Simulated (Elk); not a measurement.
An Elk run on NiHg with settings drawn from a wide range, so not all are converged; totals and levels move with the basis, and no second program has checked them. Level of theory: Elk 11.2.3 with local patches, DFT, LDA (Perdew-Zunger), all-electron APW+lo, Dirac cores, scalar-relativistic bands. Elk's input is in atomic units.

Command: `OMP_NUM_THREADS=1 elk` The run took 5 min on 1 thread of Arm Neoverse N1, on a shared host, peak memory 0.1 GiB.

```
tasks
  0
  110
  115
  195

xctype
  2

rgkmax
  7

gmaxvr
  12

lmaxapw
  12

lmaxo
  8

lmaxi
  4

nrmtscf
  1

nempty
  6

epspot
  1e-07

epsengy
  1e-05

maxscl
  60

swidth
  0.0005

stype
  3

lradstp
  4

mixtype
  1

hmaxvr
  6

nxlo
  1

tforce
  .true.

lorbcnd
  .true.

sppath
  './'

avec
  5.93848982648 0.00000000000 0.00000000000
  0.00000000000 5.93848982648 0.00000000000
  0.00000000000 0.00000000000 6.23804142767

atoms
  2
  'Ni.in'
  1
  0.500000000000 0.500000000000 0.500000000000   0.000 0.000 0.000
  'Hg.in'
  1
  0.000000000000 0.000000000000 0.000000000000   0.000 0.000 0.000

ngridk
  9 9 8
```

Muffin-tin radii in the species files: Hg 2.18, Ni 1.86 bohr.

Structure from Materials Project entry mp-1057320 (possibly hypothetical), not relaxed further. The listed cell was then made from it by scaling, straining or moving an atom.

Spin polarisation is left out, and whether a magnetic state lies lower isn't shown here.

No spin–orbit coupling, which matters for the heavy atoms here.

Question: What does the run give?

Answer: It converged; total energy -21169.3985 Ha, charge error 0.0070 e; sphere charges Ni1 25.92, Hg2 77.18 e; gap none; Ni1 core levels 1s 8184.7, 2s 970.6, 2p1/2 846.6, 2p3/2 829.2, 3s 101.7 eV below the Fermi level; 47 SCF iterations.
